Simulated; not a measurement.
**Calculated gradients around a point defect for Cu2O with sulfur replacing O**

Defect: sulfur replacing O, neutral cell, 24 atoms; a supercell of Cu2O (cuprite type, Pn-3m) built from an entry of the Crystallography Open Database (COD), with the ions relaxed around the defect (PBE).

```cif
data_Cu16SO7
_symmetry_space_group_name_H-M 'I-43m'
_symmetry_Int_Tables_number 217
_cell_length_a 8.5200
_cell_length_b 8.5200
_cell_length_c 8.5200
_cell_angle_alpha 90.000
_cell_angle_beta 90.000
_cell_angle_gamma 90.000
loop_
_atom_site_label
_atom_site_type_symbol
_atom_site_symmetry_multiplicity
_atom_site_Wyckoff_symbol
_atom_site_fract_x
_atom_site_fract_y
_atom_site_fract_z
Cu1 Cu 8 c 0.1406 0.1406 0.1406
Cu2 Cu 24 g 0.1202 0.1202 0.6281
S S 2 a 0.0000 0.0000 0.0000
O18 O 6 b 0.0000 0.0000 0.5000
O21 O 8 c 0.2644 0.2644 0.2644
```

One atom of each set is listed; the run and its k-mesh use a cell of 24 atoms with edges of 7.38, 7.38, 7.38 Å.

Method: Kohn–Sham DFT, PBE, plane waves and PAW, scalar-relativistic, 420 eV cutoff, Γ-centred 3×3×3 k-points, Fermi–Dirac smearing 0.01 eV.

C_Q = eQV_zz/h, which is 24.18 MHz for Q = 1 b and V_zz = 10²¹ V/m²; η = (V_xx − V_yy)/V_zz.

Moments used: Q(33S) = -69.40 mb; Q(63Cu) = -220.0 mb; Q(17O) = -25.58 mb.

The last gradient column comes from a run on the pure host: its own cell of 6 atoms at the same lattice, PBE, 8×8×8 k-points, ions relaxed with PBE. Small differences can come from the two k-meshes. Its pressure is 3 GPa.

Problem. What gradients do the nuclei at and around the defect feel?

Solution. The run is not spin-polarised.

```csv
site,atoms alike,distance (Å),to the next image (Å),V_zz (10²¹ V/m²),η,C_Q (MHz),V_zz (η) in the pure host
S,1,0.00,7.38,0.00,–,0,O 0.00
Cu1,4,2.07,5.30,-7.73,0.00,41.1,-5.30 (0.00)
O21,4,3.48,3.90,-1.78,0.00,1.10,0.00
Cu2,12,3.48,4.71,-6.41,0.15,34.1,-5.30 (0.00)
O18,3,4.26,4.26,0.21,0.00,-0.128,0.00
```

Against the pure host, among the host's own atoms, the gradient tensor moves most on Cu1 at 2.07 Å, by 2.44 along its most changed direction (V_zz from -5.30 to -7.73); on O18, the farthest listed (4.26 Å), it moves by 0.21.

The impurity has 4 Cu at 2.07 Å.

The defect repeats with the cell of 24 atoms, so it feels its images. O18 lies about as near to a second image as to the first, so V_zz and η there (zeros too) aren't those beside a lone defect. The relaxation keeps the site symmetry -43m of the start, so the impurity can't leave its site; a start off the site could end lower. Semilocal functionals underestimate gradients at Cu(I) with two or three neighbours, in Cu₂O by a fifth to nearly a half. With a gap of 0.8 eV on this mesh, small gradients can still move by 0.1 × 10²¹ V/m² or more as the k-mesh gets denser. The cell keeps the host's lattice, and with the defect in it the PBE pressure is 10 GPa.

Of two timed runs behind this (inputs of 6 to 24 atoms), the shorter took 25 s of wall time and the longer 3.7 min, on one thread of Arm Neoverse N1 or Arm Neoverse V1. Launch command: `dft run input.yaml --threads 1 --pin off --max-ram 3072MiB --backend cpu --events-out ev --progress --plain --runs-dir out`. The machines were shared, and the program was a development build.
